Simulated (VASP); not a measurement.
Crystal: Ti2FeS4 (Heideite).

```
Ti Fe S
1.0
     6.66979   -1.71850    0.00000
     6.66979    1.71850    0.00000
    -2.64731    0.00000    5.33197
Ti Fe S
2 1 4
Direct
  0.25000 0.25000 0.25000
  0.75000 0.75000 0.75000
  0.00000 0.00000 0.00000
  0.37500 0.37500 0.04167
  0.62500 0.62500 0.95833
  0.87500 0.87500 0.54167
  0.12500 0.12500 0.45833
```

Base run:

| Quantity | Value |
| --- | --- |
| Program | VASP 6.6.1 |
| Functional | PBEsol |
| Potentials or basis | VASP PAW PBE potentials, release 64 (Ti_sv, Fe, S) |
| Cutoff | 520 eV |
| k mesh | 10 × 10 × 6 |
| Occupations | fermi-dirac, width 0.05 eV |
| Spin | collinear spin, ferromagnetic start |
| Starting moments | [1.0, 1.0, 4.0, 0.0, 0.0, 0.0, 0.0] μB |

Its results: band gap on the k mesh none (metal or under the smearing width); pressure -9.2 GPa; net moment 2.43 μB per cell; site moments Ti -0.25; Fe +2.80; S +0.05, +0.04 μB; largest force 0.639 eV/Å.

**Question.** The run is repeated on the same cell with these changes: hubbard terms from none to Fe d U = 2 eV. What comes out?

**Answer.** Band gap on the k mesh none (metal or under the smearing width); pressure -7.7 GPa; net moment 2.56 μB per cell; site moments Ti -0.31; Fe +3.14; S +0.05, +0.04 μB; largest force 0.724 eV/Å.

Caveats: the PAW data sets were made with another functional, which shifts forces and pressure a little; the cell's inner coordinates are idealised or old, which leaves forces on the atoms; a cell with one magnetic atom can't hold antiferromagnetic order, which such compounds often take.

Cost: of two timed runs behind this (inputs of 7 atoms), the shorter took 79 min of wall time and the longer 2.1 h, on one MPI rank of Intel Xeon Platinum 8488C (Sapphire Rapids). Launch command: `mpirun -np 1 vasp_std > vasp.out`. The hosts were shared with other jobs, which can slow a run.
